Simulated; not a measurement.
**SnO2: a ladder of calculations**

Cell of run 1: a Materials Project structure (computed, not necessarily an observed phase).

```
Sn O
1.0
    -3.24890    3.41447    3.41402
     3.24890   -3.41447    3.41402
     3.24890    3.41447   -3.41402
Sn O
4 8
Direct
  0.99640 0.24640 0.75000
  0.00360 0.75360 0.25000
  0.50000 0.50000 0.50000
  0.50000 0.00000 0.00000
  0.19350 0.19623 0.50272
  0.69756 0.75406 0.94351
  0.19350 0.69078 0.99728
  0.31056 0.75406 0.55649
  0.68944 0.24594 0.44350
  0.30244 0.24594 0.05649
  0.80650 0.30922 0.00272
  0.80650 0.80377 0.49728
```

Atom numbers follow the list; atoms alike are taken as one site, whose name carries the number of the first.

All runs are DFT with the program (plane waves and PAW, scalar-relativistic unless spin–orbit coupling is named, Γ-centred meshes, Fermi–Dirac smearing where given) in this cell.

Run 1: PBE, atoms as given; 420 eV, 5×5×5 k-points, smearing 0.02 eV.
Run 2: r2SCAN, atoms as given; 500 eV, 5×5×5 k-points, smearing 0.02 eV.
Run 3: PBE, atoms as given; 300 eV, 5×5×5 k-points, smearing 0.02 eV; this cutoff lies below the one recommended for these PAW files.

| run | Sn1 V_zz (η) | Sn3 V_zz (η) | O V_zz (η) |
| --- | --- | --- | --- |
| 1 | 5.03 (0.97) | 5.01 (0.97) | -11.31 (0.13) |
| 2 | 4.98 (0.96) | 4.96 (0.96) | -11.05 (0.11) |
| 3 | ? | ? | ? |

V_zz in 10²¹ V/m².

(1) Estimate the row of run 3.

## Answers

(1) Sn1: 4.98 (1.00); Sn3: 4.97 (0.99); O: -10.75 (0.13). It lies nearest to run 2, from whose tensors on these sites it differs by 0.30 at most (largest principal value of the difference, on O). Taken one at a time, the cutoff moves the tensors on these sites by up to 0.56 (largest principal value of the change, on O), the functional (r2SCAN with its higher cutoff) by 0.26 (O).

Without spin–orbit coupling (the program notes it for Sn) the gradients can shift by some per cent, and by up to a factor of two, as the program warns. Without spin–orbit coupling (the program notes it for Sn) the gradients can shift by some per cent, and by up to a factor of two, as the program warns. With these PAW files V_zz is typically within 2 to 3 % of all-electron values, but misses above 10 % occur on Sn. The cell isn't the equilibrium one in run 2 (calculated pressure -8 GPa), and the entry's cell may itself be off.

Run times: 3 timed runs behind this (inputs of 12 atoms) needed 14 to 40 s of wall time each, on one thread of Arm Neoverse V2. Launch command: `dft run input.yaml --threads 1 --pin off --max-ram 2560MiB --backend cpu --events-out ev --progress --plain --runs-dir out`. The hosts were shared, so the times are rough. The program was a development build.
